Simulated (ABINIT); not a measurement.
Set up this calculation in ABINIT 10.8.3 (patched build), as the native input.

```yaml
Task: band structure
Functional: LDA
Potentials_or_basis: JTH PAW LDA v2.0
Cutoff: 626 eV
k_mesh: 8 × 8 × 8
Occupations: fermi-dirac, width 0.05 eV
Spin: no spin polarisation
Fine-grid_cutoff: 1224.51 eV
```

Crystal: BaO.

```
CELL_PARAMETERS angstrom
0.00000 2.75000 2.75000
2.75000 0.00000 2.75000
2.75000 2.75000 0.00000
ATOMIC_POSITIONS crystal
Ba 0.00000 0.00000 0.00000
O 0.50000 0.50000 0.50000
```

The input as run:

run.abi

```
# Datasets: ground state, then fixed potential
ndtset 2

# Pseudopotentials
pp_dirpath "./"
pseudos "Ba.LDA_PW-JTH.xml, O.LDA_PW-JTH.xml"

# Structure
acell 7.3493098652 7.3493098652 7.3493098652
rprim
     0.0000000000     0.7071067812     0.7071067812
     0.7071067812     0.0000000000     0.7071067812
     0.7071067812     0.7071067812     0.0000000000
ntypat 2
znucl 56 8
natom 2
typat 1 2
xred
     0.0000000000     0.0000000000     0.0000000000
     0.5000000000     0.5000000000     0.5000000000

# Plane-wave basis
ecut 23.0
pawecutdg 45.0

# Exchange and correlation
ixc 7

# Bands and occupations
occopt 3
tsmear 0.05 eV

# SCF cycle
nstep 100

# Output
iomode 3
prtwf 0
prteig 0
prtebands 0
enunit 1
prtden1 1

# Dataset 1
kptopt1 1
ngkpt1 8 8 8
nshiftk1 1
shiftk1 0.0 0.0 0.0
nband1 12
tolvrs1 1.0e-9

# Dataset 2: bands along G-X-W-K-G-L-U-W-L-K
iscf2 -2
getden2 1
nband2 18
nbdbuf2 4
tolwfr2 1.0e-11
kptopt2 -9
ndivsm2 8
prteig2 1
kptbounds2
     0.0000000000     0.0000000000     0.0000000000
     0.5000000000     0.0000000000     0.5000000000
     0.5000000000     0.2500000000     0.7500000000
     0.3750000000     0.3750000000     0.7500000000
     0.0000000000     0.0000000000     0.0000000000
     0.5000000000     0.5000000000     0.5000000000
     0.6250000000     0.2500000000     0.6250000000
     0.5000000000     0.2500000000     0.7500000000
     0.5000000000     0.5000000000     0.5000000000
     0.3750000000     0.3750000000     0.7500000000
```

Potentials or basis: JTH PAW LDA v2.0.

Command:

```sh
$ abinit run.abi > log 2>&1
```

Results of the run:

```json
{
  "Pressure": "-1.5 GPa",
  "Band gap on the k mesh": "1.78 eV, direct",
  "Band gap along the path": "1.78 eV, direct",
  "Valence electrons inside the program's atomic spheres": "Ba 6.53; O 4.48"
}
```

Caveat: this set's barium file shifts pressures by 1.5 GPa and gaps by 0.1 eV against other sets; spin-orbit coupling is left out, which moves the levels of the heavy elements.

Run time: 56 s on 1 thread of Arm Neoverse V1, on a shared host, peak memory 0.15 GiB.
